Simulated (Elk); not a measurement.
**Au: equation of state with LDA**

**What was measured.**

From “Exploring toroidal anvil profiles for larger sample volumes above 4 Mbar”, 2024, pmc:11102561, for a bulk crystal of Au: bulk modulus 167 GPa.

Crystal: Au.

```
Au
1.0
     0.00000    2.03500    2.03500
     2.03500    0.00000    2.03500
     2.03500    2.03500    0.00000
Au
1
Direct
  0.00000 0.00000 0.00000
```

```yaml
Program: Elk 11.2.3 (patched build)
Task: equation of state
Functional: LDA
Potentials_or_basis: APW+lo converged
rgkmax: 10
k_mesh: 11 × 11 × 11
Occupations: fermi-dirac, width 0.05 eV
Spin: no spin polarisation
Muffin-tin_radii: Au 2.55 bohr
gmaxvr: 20
lmaxapw: 10
lmaxo: 8
nrmtscf: 1.5
nxlo: 2
lorbcnd: yes
nempty: 8
epspot: 1e-06
epsengy: 1e-05
maxscl: 120
tforce: yes
```

| Item | Value |
| --- | --- |
| Equilibrium volume | 16.58 Å³/atom |
| Bulk modulus | 194 GPa |
| Pressure derivative of the bulk modulus | 5.4 |

Energy against volume, from the lowest point:
```
volume (Å³/atom)  energy (meV/atom)
          15.843              21.49
          16.181               5.87
          16.518               0.00
          16.855               2.53
          17.192              12.59
          17.529              29.12
          17.866              51.42
```

All runs of the series together: 2.2 min on 2 threads of Arm Neoverse V2, on a shared host.

A measured bulk modulus of Au is 167 GPa (quoted in “Exploring toroidal anvil profiles for larger sample volumes above 4 Mbar”, 2024, pmc:11102561); the calculated 194 GPa misses it by +16.0 %. The fit is for a static lattice scaled at fixed shape and fixed fractional positions.

Spin-orbit coupling is left out, which matters for the levels of Au. LDA usually gives volumes a few per cent too small.
